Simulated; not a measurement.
LaC2: tuning --slots

Crystal: LaC2.

```xyz
3
Lattice="-1.9991 2.4350 2.7206 1.9991 -2.4350 2.7206 1.9991 2.4350 -2.7206" Properties=species:S:1:pos:R:3 pbc="T T T"
La   -0.0194   -0.0249   -0.0253
C     2.0011    1.7506    0.0251
C    -0.0272    0.6778    2.7696
```

The cell comes from a database or a generator and needn't be the stable form of this composition.

The cell isn't the ideal one: atoms moved at random, drawn with an rms of 0.05 Å.

- Program: an electronic-structure code
- Task: tuning run
- Functional: PBE
- Potentials or basis: SPMS NC
- Cutoff: 1034 eV (not typed: the program's choice for these potentials)
- k mesh: 5 × 6 × 6
- Occupations: fermi-dirac, width 0.05 eV
- Spin: no spin polarisation

These are the settings of the first run; the series varies --slots, with any setting tied to it.

Hardware: 16 threads of Arm Neoverse N1.

```csv
--slots,energy less the last converged row (meV/atom),SCF cycles,wall time (s),peak memory (GiB)
16,0.00,9,3,0.69
8,0.00,9,3.4,0.57
4,0.00,9,4.3,0.51
2,0.00,9,7.3,0.48
1,0.00,9,14,0.46
```

Fastest here: 16 (3 s), level within noise with 8; slowest of those that converged: 1 (14 s). These are single runs, one after another on one machine, so differences under about a fifth mean little.

The run has no spin-orbit coupling, so splittings on La are missing.
